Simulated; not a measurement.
Ta3S2: structures and pressure

All numbers below come from DFT PBE, scalar-relativistic, plane waves, PAW. Settings: cutoff 420 eV, Γ-centred meshes no coarser than 0.19 Å⁻¹ for metals and 0.3 Å⁻¹ for insulators (2π included), Gaussian smearing.

These are static lattice energies at zero pressure. Only the structures computed here compete, so a lower one can exist. For metals, differences of a few meV/atom aren't resolved. Spin–orbit coupling is left out.  Against the elements the lowest lies at -0.77 eV/atom.

5 of the 7 relaxed structures, chosen for unlike contacts. Contacts of a pair count up to 1.25 times its shortest distance.

```csv
cell,type or group,contacts,shortest Ta–S (Å),V (Å³/atom),gap on mesh (eV),ΔE (meV/atom)
A,tetradymite,Ta: 8 Ta + 4 S; S: 6 Ta,2.57,16.99,0.00,510
B,Aem2,Ta: 9.3 Ta + 2.7 S; S: 4 Ta,2.45,18.48,0.00,0
C,P1,Ta: 8 Ta + 3.7 S; S: 5.5 Ta,2.43,17.51,0.00,436
D,C2/c,Ta: 9.3 Ta + 4 S; S: 6 Ta,2.42,16.13,0.00,319
E,P4/mbm,Ta: 10.7 Ta + 5.3 S; S: 8 Ta,2.50,15.40,0.00,474
```

Question: With H = E + PV at fixed volumes, which structure takes over first under pressure?

Answer: Enthalpies over B in meV/atom, with 1 GPa Å³ = 6.24 meV:

```json
{"P (GPa)": "0", "D": "319", "C": "436", "E": "474", "A": "510"}
{"P (GPa)": "11", "D": "157", "C": "370", "E": "262", "A": "408"}
{"P (GPa)": "34", "D": "-181", "C": "231", "E": "-180", "A": "194"}
```

D (C2/c) crosses zero first, at 319 / (6.24 × 2.35) = 22 GPa. This holds only while the pressure stays small beside the bulk moduli; compression, and phases that weren't computed, would shift it.

Timing: 11 of the runs behind this needed 5.4 s to 30 min of wall time each (median 3.4 min), on 1 to 10 threads of various Arm Neoverse and Intel Xeon processors (where recorded). Launch command of the longest: `dft run input.yaml --threads 4 --pin off --max-ram 10240MiB --backend cpu --events-out ev --progress --plain --runs-dir out`. Some hosts were shared, so the times are rough. The program was a development build.
